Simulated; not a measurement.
## In under changes of volume

One of the cells (26.686 Å³/atom); the others are scaled copies at fixed shape and fractional positions:

```
In
1.0
    -1.88253    1.88253    1.88253
     1.88253   -1.88253    1.88253
     1.88253    1.88253   -1.88253
In
1
Direct
  0.00000 0.00000 0.00000
```

This isn't the form of In at room conditions, which is tetragonal.

* Program: an electronic-structure code
* Functional: r2SCAN
* Potentials or basis: all-electron LAPW, scalar-relativistic
* Cutoff: 178 eV (chosen from the basis error)
* Basis error allowed: 0.001 eV/atom
* k mesh: 10 × 10 × 10
* Occupations: fermi-dirac, width 0.05 eV
* Spin: no spin polarisation

| volume (Å³/atom) | energy over the lowest point (meV/atom) | pressure (GPa) |
| --- | --- | --- |
| 25.085 | 10.22 | 2.6 |
| 25.618 | ? | ? |
| 26.152 | 0.46 | 0.6 |
| 26.686 | 0.00 | -0.2 |
| 27.220 | 1.88 | -0.9 |
| 27.753 | 5.79 | -1.5 |
| 28.287 | 11.56 | -2.0 |

What does the run at 25.618 Å³/atom give?

Energy over the lowest point 3.71 meV/atom; pressure 1.5 GPa.

Worked out: A Birch-Murnaghan fit of order 3 (a polynomial in V^(-2/3)) to the other rows has its minimum at 26.52 Å³/atom with B0 = V·E''(V) = 37 GPa and B' = 6.3. It gives 3.75 meV/atom at 25.618 Å³/atom, against the run's 3.71, and -dE/dV = 1.4 GPa, against 1.5.

Energies are extrapolated to zero smearing.

Cost: 7 timed runs behind this (r2SCAN single point) took 3.3 to 4.3 s of wall time each (median 3.7 s), on one thread of AMD EPYC 7R13 (Zen 3). Launch command: `dft run input.yaml --threads 1 --pin off --max-ram 3072MiB --backend cpu --events-out ev --progress --plain --runs-dir out`. The hosts were shared, and the program was a development build.
